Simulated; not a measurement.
**How much do the gradients of Na2H6PtO6 depend on the method?**

Cell: a computed structure from the Materials Project (it need not be an observed phase), taken as it stands.

Space group P-3 (No. 147); a = 5.9177, c = 4.6162 Å, γ = 120.00°.

| site | Wyckoff | site symmetry | x | y | z |
| --- | --- | --- | --- | --- | --- |
| Na | 2d | 3.. | 0.6667 | 0.3333 | 0.9541 |
| H | 6g | 1 | 0.1850 | 0.3246 | 0.5933 |
| Pt | 1a | -3.. | 0.0000 | 0.0000 | 0.0000 |
| O | 6g | 1 | 0.2793 | 0.2947 | 0.7518 |

One atom of each set is listed.

First run. Computed with an electronic-structure code: DFT, PBE, plane waves and PAW, scalar-relativistic, 420 eV cutoff, Γ-centred 5×5×5 k-points, Fermi–Dirac smearing 0.02 eV.

```json
{"site": "Na", "V_zz (10²¹ V/m²)": "0.72", "η": "0.00"}
{"site": "H", "V_zz (10²¹ V/m²)": "3.43", "η": "0.08"}
{"site": "Pt", "V_zz (10²¹ V/m²)": "1.08", "η": "0.00"}
{"site": "O", "V_zz (10²¹ V/m²)": "-12.73", "η": "0.73"}
```

Second run. The same atoms and settings, except that the functional is LDA.

Q: What does the second run give?

A: 

```tsv
site	V_zz	η	change of V_zz
Na	0.67	0.00	-0.05
H	3.48	0.08	+0.05
Pt	0.94	0.00	-0.14
O	-12.11	0.75	+0.62
```

The largest change of V_zz is on O, from -12.73 to -12.11. In per cent, |V_zz| changes by -7 on Na, +1 on H, -13 on Pt, -5 on O (all sites that start above 0.5).

Spin–orbit coupling is left out, which by the program's warning shifts gradients at and beside heavy atoms such as Pt by some per cent, and by up to a factor of two.
For the second run: At this cell the LDA pressure is -7 GPa, so with LDA the cell would shrink if it were relaxed. The largest force is 0.7 eV/Å, so the atoms aren't at the calculated equilibrium and relaxing them would move these values.

Cost: two timed runs behind this (inputs of 15 atoms) needed 12 s of wall time each, on one thread of Intel Xeon Platinum 8488C (Sapphire Rapids). Launch command: `dft run input.yaml --threads 1 --pin off --max-ram 2560MiB --backend cpu --events-out ev --progress --plain --runs-dir out`. The hosts were shared, and the program was a development build.
